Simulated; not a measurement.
## K$_{2}$TiF$_{6}$: reading a single point

```
F Ti K
1.0
     5.66028    0.00000    0.00000
    -2.83014    4.90195    0.00000
     0.00000    0.00000    4.61142
F Ti K
6 1 2
Direct
  0.15600 0.84400 0.24400
  0.15600 0.31200 0.24400
  0.68800 0.84400 0.24400
  0.84400 0.15600 0.75600
  0.31200 0.15600 0.75600
  0.84400 0.68800 0.75600
  0.00000 0.00000 0.00000
  0.33330 0.66670 0.70000
  0.66670 0.33330 0.30000
```

Level: PBE, no spin polarisation; 420 eV; 5×5×6 Γ-centred mesh; fermi-dirac occupations (width 0.1 eV); the program, fixed geometry.

**Stress.** The pressure is 1.8 GPa (compression positive), so with the atoms held at these fractions the cell would first expand. The principal stresses -0.3, 2.8, 2.8 GPa differ, so its shape would change too.
**Charges.** Bader charges in e: K +0.90, Ti +2.42, F -0.70. In the mean Ti gives up most and F takes most.
**Electronic structure.** The gap on the k mesh is 4.69 eV; the mesh may miss the band edges, so the true gap of this level can be smaller.
**Band edges.** Within 0.7 eV of the edges, the states project mainly on F p (99 %) below the gap and on Ti d (80 %) and F p (17 %) above it.

Origin: a database entry at a rescaled volume. Caveats: an odd or shifted mesh can miss the band edges, so this level's true gap may be smaller.

Cost: the run behind this (9 atoms in its input) took 44 s (wall time) on one thread (processor not recorded). The program was a development build.
